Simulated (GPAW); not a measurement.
# MgO2 (Pa-3) in GPAW: notebook

Runs on MgO2. Level: PBEsol. Tasks: relaxation of cell and atoms.

Program: GPAW 26.7.0. These are calculated values, not measurements. Logs are shortened: lines on timing, memory, paths and dates and some standing lists are left out, and cuts for length are marked. The log counts tension as positive stress, the text compression.

**1. Starting point**

It takes space group Pa-3 (No. 205, cubic). The conventional cell has a = 4.829 Å, b = 4.829 Å, c = 4.829 Å, α = 90.00°, β = 90.00°, γ = 90.00°. Mg (site symmetry -3) has 6 O at 2.07 Å as nearest neighbours. O (site symmetry 3) has 1 O at 1.50 Å as nearest neighbours.

The cell is a database's computed one.

**2. Relaxation of cell and atoms, PBEsol**

The input, run.py:

```python
from ase import Atoms
from ase.filters import FrechetCellFilter
from ase.io import write
from ase.optimize import BFGS
from gpaw import GPAW, PW, setup_paths

setup_paths.insert(0, '.')

atoms = Atoms(['Mg', 'Mg', 'Mg', 'Mg', 'O', 'O', 'O', 'O', 'O', 'O', 'O', 'O'],
              cell=[[4.82861247, 0.0, 0.0],
                    [0.0, 4.82861247, 0.0],
                    [0.0, 0.0, 4.82861247]],
              scaled_positions=[[0.0, 0.0, 0.0],
                                [0.5, 0.0, 0.5],
                                [0.5, 0.5, 0.0],
                                [0.0, 0.5, 0.5],
                                [0.58942444, 0.91057556, 0.08942444],
                                [0.91057556, 0.08942444, 0.58942444],
                                [0.08942444, 0.58942444, 0.91057556],
                                [0.41057556, 0.41057556, 0.41057556],
                                [0.58942444, 0.58942444, 0.58942444],
                                [0.91057556, 0.41057556, 0.08942444],
                                [0.08942444, 0.91057556, 0.41057556],
                                [0.41057556, 0.08942444, 0.91057556]],
              pbc=True)

calc = GPAW(mode=PW(800),
            xc='PBEsol',
            kpts={'size': (4, 4, 4), 'gamma': True},
            occupations={'name': 'fermi-dirac', 'width': 0.05},
            nbands=71,
            convergence={'density': 1e-05, 'forces': 0.0001},
            maxiter=150,
            txt='gpaw.txt')
atoms.calc = calc
opt = BFGS(FrechetCellFilter(atoms), trajectory='relax.traj', logfile='-')
done = opt.run(fmax=0.02, steps=60)
calc.write('gs.gpw')
write('result.traj', atoms)
print('Converged:', done)
print('Cell:', atoms.cell.cellpar().round(4))
print('Volume:', round(atoms.get_volume(), 4))
print(atoms.get_scaled_positions().round(5))
```

Potentials or basis: PAW data sets generated in the run's folder for this functional, pw.

Started as:

```bash
gpaw-setup -f PBEsol Mg O
OMP_NUM_THREADS=1 python run.py
```

gpaw.txt:

```text
__  _  _
 | _ |_)|_||  |
 |__||  | ||/\| - 26.7.0

Input parameters:
  mode=PW(ecut=800.0),
  convergence={'density': 1e-05, 'forces': 0.0001},
  kpts=MonkhorstPack(size=(4, 4, 4), gamma=True),
  maxiter=150,
  nbands=71,
  occupations=Occupations(name='fermi-dirac', width=0.05),
  xc=XC(name='PBEsol')

Diagonalizing LCAO Hamiltonian
Converting LCAO to pw mode
    .-----------.
   /|           |
  / O           |
 *  | O         |
 | MgO    O     |
 |  |  O    O   |
 |  .--Mg--O----.
 | /     Mg  O /
 |/           /
 Mg----------*

Atoms  # Å, Bohr magnetons
|    | symbol |        x |        y |        z |    initial magnetic moments |
|----|--------|----------|----------|----------|-----------------------------|
|  0 |     Mg | 0.000000 | 0.000000 | 0.000000 | ( 0.0000,  0.0000,  0.0000) |
|  1 |     Mg | 2.414306 | 0.000000 | 2.414306 | ( 0.0000,  0.0000,  0.0000) |
|  2 |     Mg | 2.414306 | 2.414306 | 0.000000 | ( 0.0000,  0.0000,  0.0000) |
|  3 |     Mg | 0.000000 | 2.414306 | 2.414306 | ( 0.0000,  0.0000,  0.0000) |
|  4 |      O | 2.846102 | 4.396817 | 0.431796 | ( 0.0000,  0.0000,  0.0000) |
|  5 |      O | 4.396817 | 0.431796 | 2.846102 | ( 0.0000,  0.0000,  0.0000) |
|  6 |      O | 0.431796 | 2.846102 | 4.396817 | ( 0.0000,  0.0000,  0.0000) |
|  7 |      O | 1.982510 | 1.982510 | 1.982510 | ( 0.0000,  0.0000,  0.0000) |
|  8 |      O | 2.846102 | 2.846102 | 2.846102 | ( 0.0000,  0.0000,  0.0000) |
|  9 |      O | 4.396817 | 1.982510 | 0.431796 | ( 0.0000,  0.0000,  0.0000) |
| 10 |      O | 0.431796 | 4.396817 | 1.982510 | ( 0.0000,  0.0000,  0.0000) |
| 11 |      O | 1.982510 | 0.431796 | 4.396817 | ( 0.0000,  0.0000,  0.0000) |

Unit cell  # Å
| periodic |        x |        y |        z |  lengths |    angles |
|----------|----------|----------|----------|----------|-----------|
|      yes | 4.828612 | 0.000000 | 0.000000 | 4.828612 | 90.000000 |
|      yes | 0.000000 | 4.828612 | 0.000000 | 4.828612 | 90.000000 |
|      yes | 0.000000 | 0.000000 | 4.828612 | 4.828612 | 90.000000 |

Number of symmetries: 6
Symmetry operations  # r_c * U_cc + t_c -> r_c
|   | kind |            matrix            |
|---|------|------------------------------|
| 0 |  E   |  1, 0, 0,  0, 1, 0,  0, 0, 1 |
| 1 |  C3  |  0, 1, 0,  0, 0, 1,  1, 0, 0 |
| 2 |  C3  |  0, 0, 1,  1, 0, 0,  0, 1, 0 |
| 3 |  S6  |  0, 0,-1, -1, 0, 0,  0,-1, 0 |
| 4 |  S6  |  0,-1, 0,  0, 0,-1, -1, 0, 0 |
| 5 |  i   | -1, 0, 0,  0,-1, 0,  0, 0,-1 |

BZ-sampling:
  Number of BZ points: 64
  Number of IBZ points: 14

  Monkhorst-Pack size: [4, 4, 4]
  Monkhorst-Pack shift: [0.125, 0.125, 0.125]

K-points  # in reciprocal-cell coordinates
|     |                                coordinates |     weight |
|-----|--------------------------------------------|------------|
|   0 | (  0.00000000,   0.00000000,   0.00000000) | 0.01562500 |
|   1 | (  0.25000000,   0.00000000,  -0.25000000) | 0.09375000 |
|   2 | (  0.25000000,   0.00000000,   0.00000000) | 0.09375000 |
|   3 | (  0.25000000,   0.25000000,  -0.25000000) | 0.09375000 |
|   4 | (  0.25000000,   0.25000000,   0.00000000) | 0.09375000 |
|   5 | (  0.25000000,   0.25000000,   0.25000000) | 0.03125000 |
|   6 | (  0.50000000,   0.00000000,   0.00000000) | 0.04687500 |
|   7 | (  0.50000000,   0.00000000,   0.25000000) | 0.09375000 |
|   8 | (  0.50000000,   0.25000000,  -0.25000000) | 0.09375000 |
|   9 | (  0.50000000,   0.25000000,   0.00000000) | 0.09375000 |
| ... |                                            |            |
|  13 | (  0.50000000,   0.50000000,   0.50000000) | 0.01562500 |
[... 182 lines left out ...]
Forces  # eV/Ang
|        x |        y |        z |
|----------|----------|----------|
|  0.00000 |  0.00000 |  0.00000 |  # Mg   0
|  0.00000 |  0.00000 |  0.00000 |  # Mg   1
|  0.00000 |  0.00000 |  0.00000 |  # Mg   2
| -0.00000 |  0.00000 | -0.00000 |  # Mg   3
| -0.21455 |  0.21455 | -0.21455 |  # O    4
|  0.21455 | -0.21455 | -0.21455 |  # O    5
| -0.21455 | -0.21455 |  0.21455 |  # O    6
|  0.21455 |  0.21455 |  0.21455 |  # O    7
| -0.21455 | -0.21455 | -0.21455 |  # O    8
|  0.21455 |  0.21455 | -0.21455 |  # O    9
| -0.21455 |  0.21455 |  0.21455 |  # O   10
|  0.21455 | -0.21455 |  0.21455 |  # O   11

Interpolating wave functions to new cell

          O

           OO   O
         Mg
             O   OO
             Mg
               Mg  O
       Mg

Atoms  # Å, Bohr magnetons
|    | symbol |        x |        y |        z |    initial magnetic moments |
|----|--------|----------|----------|----------|-----------------------------|
|  0 |     Mg | 0.000000 | 0.000000 | 0.000000 | ( 0.0000,  0.0000,  0.0000) |
|  1 |     Mg | 2.414458 | 0.000000 | 2.414458 | ( 0.0000,  0.0000,  0.0000) |
|  2 |     Mg | 2.414458 | 2.414458 | 0.000000 | ( 0.0000,  0.0000,  0.0000) |
|  3 |     Mg | 0.000000 | 2.414458 | 2.414458 | ( 0.0000,  0.0000,  0.0000) |
|  4 |      O | 2.843215 | 4.400157 | 0.428758 | ( 0.0000,  0.0000,  0.0000) |
|  5 |      O | 4.400157 | 0.428758 | 2.843215 | ( 0.0000,  0.0000,  0.0000) |
|  6 |      O | 0.428758 | 2.843215 | 4.400157 | ( 0.0000,  0.0000,  0.0000) |
|  7 |      O | 1.985700 | 1.985700 | 1.985700 | ( 0.0000,  0.0000,  0.0000) |
|  8 |      O | 2.843216 | 2.843216 | 2.843216 | ( 0.0000,  0.0000,  0.0000) |
|  9 |      O | 4.400157 | 1.985700 | 0.428758 | ( 0.0000,  0.0000,  0.0000) |
| 10 |      O | 0.428758 | 4.400157 | 1.985700 | ( 0.0000,  0.0000,  0.0000) |
| 11 |      O | 1.985700 | 0.428758 | 4.400157 | ( 0.0000,  0.0000,  0.0000) |

Unit cell  # Å
| periodic |        x |        y |        z |  lengths |    angles |
|----------|----------|----------|----------|----------|-----------|
|      yes | 4.828915 | 0.000000 | 0.000000 | 4.828915 | 90.000000 |
|      yes | 0.000000 | 4.828915 | 0.000000 | 4.828915 | 90.000000 |
|      yes | 0.000000 | 0.000000 | 4.828915 | 4.828915 | 90.000000 |

Number of symmetries: 6
Symmetry operations  # r_c * U_cc + t_c -> r_c
|   | kind |            matrix            |
|---|------|------------------------------|
| 0 |  E   |  1, 0, 0,  0, 1, 0,  0, 0, 1 |
| 1 |  C3  |  0, 1, 0,  0, 0, 1,  1, 0, 0 |
| 2 |  C3  |  0, 0, 1,  1, 0, 0,  0, 1, 0 |
| 3 |  S6  |  0, 0,-1, -1, 0, 0,  0,-1, 0 |
| 4 |  S6  |  0,-1, 0,  0, 0,-1, -1, 0, 0 |
| 5 |  i   | -1, 0, 0,  0,-1, 0,  0, 0,-1 |

BZ-sampling:
  Number of BZ points: 64
  Number of IBZ points: 14

  Monkhorst-Pack size: [4, 4, 4]
  Monkhorst-Pack shift: [0.125, 0.125, 0.125]

K-points  # in reciprocal-cell coordinates
|     |                                coordinates |     weight |
|-----|--------------------------------------------|------------|
|   0 | (  0.00000000,   0.00000000,   0.00000000) | 0.01562500 |
|   1 | (  0.25000000,   0.00000000,  -0.25000000) | 0.09375000 |
|   2 | (  0.25000000,   0.00000000,   0.00000000) | 0.09375000 |
|   3 | (  0.25000000,   0.25000000,  -0.25000000) | 0.09375000 |
|   4 | (  0.25000000,   0.25000000,   0.00000000) | 0.09375000 |
|   5 | (  0.25000000,   0.25000000,   0.25000000) | 0.03125000 |
|   6 | (  0.50000000,   0.00000000,   0.00000000) | 0.04687500 |
|   7 | (  0.50000000,   0.00000000,   0.25000000) | 0.09375000 |
|   8 | (  0.50000000,   0.25000000,  -0.25000000) | 0.09375000 |
|   9 | (  0.50000000,   0.25000000,   0.00000000) | 0.09375000 |
| ... |                                            |            |
|  13 | (  0.50000000,   0.50000000,   0.50000000) | 0.01562500 |
[... 1484 lines left out ...]
Stress tensor  # eV/Ang^3
|        x |        y |        z |
|----------|----------|----------|
| 0.000030 | 0.000019 | 0.000019 |
| 0.000019 | 0.000030 | 0.000019 |
| 0.000019 | 0.000019 | 0.000030 |

Forces  # eV/Ang
|        x |        y |        z |
|----------|----------|----------|
|  0.00000 |  0.00000 | -0.00000 |  # Mg   0
| -0.00000 | -0.00000 |  0.00000 |  # Mg   1
| -0.00000 |  0.00000 | -0.00000 |  # Mg   2
|  0.00000 |  0.00000 | -0.00000 |  # Mg   3
|  0.00030 | -0.00092 |  0.00042 |  # O    4
| -0.00092 |  0.00042 |  0.00030 |  # O    5
|  0.00042 |  0.00030 | -0.00092 |  # O    6
| -0.00081 | -0.00081 | -0.00081 |  # O    7
|  0.00081 |  0.00081 |  0.00081 |  # O    8
| -0.00042 | -0.00030 |  0.00092 |  # O    9
|  0.00092 | -0.00042 | -0.00030 |  # O   10
| -0.00030 |  0.00092 | -0.00042 |  # O   11

# Writing to gs.gpw (mode='')
```

Run time: 9.1 min. Hardware: 1 thread of Arm Neoverse V2, shared host; peak memory 0.46 GiB.

Results:

| Quantity | Value |
| --- | --- |
| Free energy | -71.7848 eV |
| Relaxed volume | 9.48 Å³/atom |
| Relaxed cell | a = 4.846 Å, b = 4.846 Å, c = 4.846 Å, α = 90.00°, β = 90.00°, γ = 90.00° |
| Space group after relaxing (to 0.05 Å) | Pa-3 (No. 205) |
| Energy gained by relaxing | 1.6 meV/atom |
| Ionic steps | 7 |
| Pressure after relaxing | 0.0 GPa |
| Band gap on the k mesh | 3.97 eV, indirect (least direct gap 4.17 eV) |

Step by step:
```tsv
step	energy change (eV)	largest force (eV/Å)	pressure (GPa)	volume (Å³)
1	0.0000	0.3716	0.90	112.58
2	-0.0108	0.1280	1.28	112.60
3	-0.0118	0.0108	1.45	112.65
4	-0.0123	0.0177	1.41	112.69
5	-0.0180	0.0613	0.32	113.63
6	-0.0188	0.0237	0.07	113.79
7	-0.0189	0.0014	0.00	113.82
```

Final structure:
```cif
data_structure
_symmetry_space_group_name_H-M 'P 1'
_symmetry_Int_Tables_number 1
_cell_length_a 4.8462
_cell_length_b 4.8462
_cell_length_c 4.8462
_cell_angle_alpha 90.001
_cell_angle_beta 90.001
_cell_angle_gamma 90.001
_cell_volume 113.82
loop_
_atom_site_label
_atom_site_type_symbol
_atom_site_fract_x
_atom_site_fract_y
_atom_site_fract_z
_atom_site_occupancy
Mg1 Mg 0.00000 0.00000 0.00000 1
Mg2 Mg 0.50000 0.00000 0.50000 1
Mg3 Mg 0.50000 0.50000 0.00000 1
Mg4 Mg 0.00000 0.50000 0.50000 1
O1 O 0.58829 0.91174 0.08828 1
O2 O 0.91174 0.08828 0.58829 1
O3 O 0.08828 0.58829 0.91174 1
O4 O 0.41172 0.41172 0.41172 1
O5 O 0.58828 0.58828 0.58828 1
O6 O 0.91172 0.41171 0.08826 1
O7 O 0.08826 0.91172 0.41171 1
O8 O 0.41171 0.08826 0.91172 1
```

Levels at points of the mesh, in eV from the valence-band top:
```tsv
k point	band 40	band 41	band 42	band 43	band 44	band 45	band 46	band 47	band 48	band 49
(0.00, 0.00, 0.00)	-0.50	-0.50	-0.50	0.00	0.00	4.67	4.67	4.67	4.69	6.23
(0.50, 0.00, 0.00)	-0.87	-0.72	-0.72	-0.13	-0.13	4.05	4.05	4.54	4.54	8.59
(0.50, 0.50, 0.00)	-0.69	-0.50	-0.50	-0.50	-0.50	4.28	4.28	4.28	4.28	9.31
(0.50, 0.50, 0.50)	-0.75	-0.56	-0.56	-0.56	-0.56	4.61	4.61	4.61	4.61	9.13
```

Caveat: the real-space grid changes only in steps as the cell moves.

**3. Relaxation of cell and atoms, PBEsol, target pressure 2 GPa, at which the enthalpy is minimised**

run.py: that of step 2 with these lines changed.

```diff
@@ -4,2 +4,3 @@
 from ase.optimize import BFGS
+from ase.units import GPa
 from gpaw import GPAW, PW, setup_paths
@@ -35,3 +36,3 @@
 atoms.calc = calc
-opt = BFGS(FrechetCellFilter(atoms), trajectory='relax.traj', logfile='-')
+opt = BFGS(FrechetCellFilter(atoms, scalar_pressure=2 * GPa), trajectory='relax.traj', logfile='-')
 done = opt.run(fmax=0.02, steps=60)
```

Potentials or basis: PAW data sets generated in the run's folder for this functional, pw.

Started as:

```bash
gpaw-setup -f PBEsol Mg O
OMP_NUM_THREADS=1 python run.py
```

It took 6.5 min on 1 thread of Arm Neoverse V2, shared host; peak memory 0.47 GiB.

The run converged. Its results:

* Free energy: -71.7754 eV
* Relaxed volume: 9.37 Å³/atom
* Relaxed cell: a = 4.826 Å, b = 4.826 Å, c = 4.826 Å, α = 90.00°, β = 90.00°, γ = 90.00°
* Space group after relaxing (to 0.05 Å): Pa-3 (No. 205)
* Energy change on relaxing (the enthalpy is what falls): -0.8 meV/atom
* Ionic steps: 5
* Pressure after relaxing: 1.7 GPa
* Largest force after relaxing: 0.020 eV/Å
* Band gap on the k mesh: 4.00 eV, indirect (least direct gap 4.21 eV)

Forces in eV/Å, atoms in the order of the input:
```
Mg   0.000  0.000  0.000
Mg   0.000  0.000  0.000
Mg   0.000  0.000  0.000
Mg   0.000  0.000  0.000
O   -0.011  0.011 -0.011
O    0.011 -0.011 -0.011
O   -0.011 -0.011  0.011
O    0.010  0.010  0.010
O   -0.010 -0.010 -0.010
O    0.011  0.011 -0.011
O   -0.011  0.011  0.011
O    0.011 -0.011  0.011
```

The path:
| step | energy change (eV) | largest force (eV/Å) | pressure (GPa) | volume (Å³) |
| --- | --- | --- | --- | --- |
| 1 | 0.0000 | 0.3716 | 0.90 | 112.58 |
| 2 | -0.0104 | 0.1251 | 1.34 | 112.56 |
| 3 | -0.0107 | 0.0077 | 1.60 | 112.53 |
| 4 | -0.0106 | 0.0027 | 1.60 | 112.52 |
| 5 | -0.0095 | 0.0197 | 1.70 | 112.42 |

Final structure:
```xyz
12
Lattice="4.8263 0.0000 0.0000 0.0000 4.8263 0.0000 0.0000 0.0000 4.8263" Properties=species:S:1:pos:R:3 pbc="T T T"
Mg    0.0000    0.0000    0.0000
Mg    2.4131    0.0000    2.4131
Mg    2.4131    2.4131    0.0000
Mg    0.0000    2.4131    2.4131
O     2.8405    4.3990    0.4274
O     4.3990    0.4274    2.8405
O     0.4274    2.8405    4.3990
O     1.9858    1.9858    1.9858
O     2.8405    2.8405    2.8405
O     4.3989    1.9858    0.4273
O     0.4273    4.3989    1.9858
O     1.9858    0.4273    4.3989
```

Levels at points of the mesh, in eV from the valence-band top:
| k point | band 40 | band 41 | band 42 | band 43 | band 44 | band 45 | band 46 | band 47 | band 48 | band 49 |
| --- | --- | --- | --- | --- | --- | --- | --- | --- | --- | --- |
| (0.00, 0.00, 0.00) | -0.51 | -0.51 | -0.51 | 0.00 | 0.00 | 4.71 | 4.71 | 4.71 | 4.71 | 6.37 |
| (0.50, 0.00, 0.00) | -0.88 | -0.73 | -0.73 | -0.13 | -0.13 | 4.08 | 4.08 | 4.56 | 4.56 | 8.72 |
| (0.50, 0.50, 0.00) | -0.69 | -0.50 | -0.50 | -0.50 | -0.50 | 4.31 | 4.31 | 4.31 | 4.31 | 9.43 |
| (0.50, 0.50, 0.50) | -0.75 | -0.57 | -0.57 | -0.57 | -0.57 | 4.64 | 4.64 | 4.64 | 4.64 | 9.24 |

Caveat: the real-space grid changes only in steps as the cell moves.

**4. Relaxation of cell and atoms, PBEsol, target pressure 5 GPa, at which the enthalpy is minimised**

run.py: that of step 3 with these lines changed.

```diff
@@ -36,3 +36,3 @@
 atoms.calc = calc
-opt = BFGS(FrechetCellFilter(atoms, scalar_pressure=2 * GPa), trajectory='relax.traj', logfile='-')
+opt = BFGS(FrechetCellFilter(atoms, scalar_pressure=5 * GPa), trajectory='relax.traj', logfile='-')
 done = opt.run(fmax=0.02, steps=60)
```

Started as:

```bash
gpaw-setup -f PBEsol Mg O
OMP_NUM_THREADS=1 python run.py
```

Run time: 10 min. Hardware: 1 thread of Arm Neoverse V2, shared host; peak memory 0.46 GiB.

Results (log left out):

```
Free energy                                            : -71.7213 eV
Relaxed volume                                         : 9.17 Å³/atom
Relaxed cell                                           : a = 4.791 Å, b = 4.791 Å, c = 4.791 Å, α = 90.00°, β = 90.00°, γ = 90.00°
Space group after relaxing (to 0.05 Å)                 : Pa-3 (No. 205)
Energy change on relaxing (the enthalpy is what falls) : +3.7 meV/atom
Ionic steps                                            : 8
Pressure after relaxing                                : 5.1 GPa
Largest force after relaxing                           : 0.007 eV/Å
Band gap on the k mesh                                 : 4.09 eV, indirect (least direct gap 4.30 eV)
```

Forces in eV/Å, atoms in the order of the input:
```
Mg   0.000  0.000  0.000
Mg   0.000  0.000  0.000
Mg   0.000  0.000  0.000
Mg   0.000  0.000  0.000
O    0.004 -0.004  0.004
O   -0.004  0.004  0.004
O    0.004  0.004 -0.004
O   -0.004 -0.004 -0.004
O    0.004  0.004  0.004
O   -0.004 -0.004  0.004
O    0.004 -0.004 -0.004
O   -0.004  0.004 -0.004
```

The path:
```
step  energy change (eV)  largest force (eV/Å)  pressure (GPa)  volume (Å³)
   1              0.0000                0.3716            0.90       112.58
   2             -0.0098                0.1207            1.44       112.48
   3             -0.0083                0.0527            1.92       112.34
   4             -0.0059                0.0974            2.19       112.19
   5              0.0151                0.2174            3.71       111.20
   6              0.0351                0.1761            4.80       110.36
   7              0.0455                0.0560            5.17       109.96
   8              0.0446                0.0071            5.06       109.98
```

Final structure:
```
CELL_PARAMETERS angstrom
4.79114 -0.00003 -0.00003
-0.00003 4.79114 -0.00003
-0.00003 -0.00003 4.79114
ATOMIC_POSITIONS crystal
Mg 0.00000 0.00000 0.00000
Mg 0.50000 0.00000 0.50000
Mg 0.50000 0.50000 0.00000
Mg 0.00000 0.50000 0.50000
O 0.58887 0.91114 0.08887
O 0.91114 0.08887 0.58887
O 0.08887 0.58887 0.91114
O 0.41113 0.41113 0.41113
O 0.58887 0.58887 0.58887
O 0.91113 0.41113 0.08886
O 0.08886 0.91113 0.41113
O 0.41113 0.08886 0.91113
```

Levels at points of the mesh, in eV from the valence-band top:
```tsv
k point	band 41	band 42	band 43	band 44	band 45	band 46	band 47	band 48
(0.00, 0.00, 0.00)	-0.52	-0.52	0.00	0.00	4.76	4.80	4.80	4.80
(0.50, 0.00, 0.00)	-0.75	-0.75	-0.13	-0.13	4.17	4.17	4.63	4.63
(0.50, 0.50, 0.00)	-0.50	-0.50	-0.50	-0.50	4.39	4.39	4.39	4.39
(0.50, 0.50, 0.50)	-0.58	-0.58	-0.58	-0.58	4.71	4.71	4.71	4.71
```

Caveat: the real-space grid changes only in steps as the cell moves. As with any semilocal functional, this PBEsol gap is likely too small.

**5. For comparison**

An earlier run on the cell as given: functional PBEsol; potentials or basis PAW data sets generated in the run's folder for this functional; cutoff 800 eV; basis pw; k mesh 6 × 6 × 6; occupations fermi-dirac, width 0.05 eV; no spin polarisation.

- Pressure: 0.9 GPa
- Largest force: 0.372 eV/Å
- Band gap on the k mesh: 3.89 eV, indirect (least direct gap 4.02 eV)

**6. The runs side by side**

| task | cell | k mesh | optimizer | fmax | max steps | convergence | target pressure | gap on the mesh (eV) | pressure (GPa) | largest force (eV/Å) |
| --- | --- | --- | --- | --- | --- | --- | --- | --- | --- | --- |
| relaxation of cell and atoms | relaxed | 4 × 4 × 4 | BFGS | 0.02 eV/Å | 60 | density=1e-05 forces=0.0001 | - | 3.97 | 0.0 | - |
| relaxation of cell and atoms | relaxed to 2 GPa | 4 × 4 × 4 | BFGS | 0.02 eV/Å | 60 | density=1e-05 forces=0.0001 | 2 GPa | 4.00 | 1.7 | 0.02 |
| relaxation of cell and atoms | relaxed to 5 GPa | 4 × 4 × 4 | BFGS | 0.02 eV/Å | 60 | density=1e-05 forces=0.0001 | 5 GPa | 4.09 | 5.1 | 0.01 |
| single point | as given | 6 × 6 × 6 | - | - | - | - | - | 3.89 | 0.9 | 0.37 |

Alike in all rows: level PBEsol; potentials or basis PAW data sets generated in the run's folder for this functional, pw; no spin polarisation; cutoff (eV) 800; smearing fermi-dirac 0.05 eV.

Caveats: the real-space grid changes only in steps as the cell moves (some runs).

Absolute energies hang on the potentials; compare differences alone.
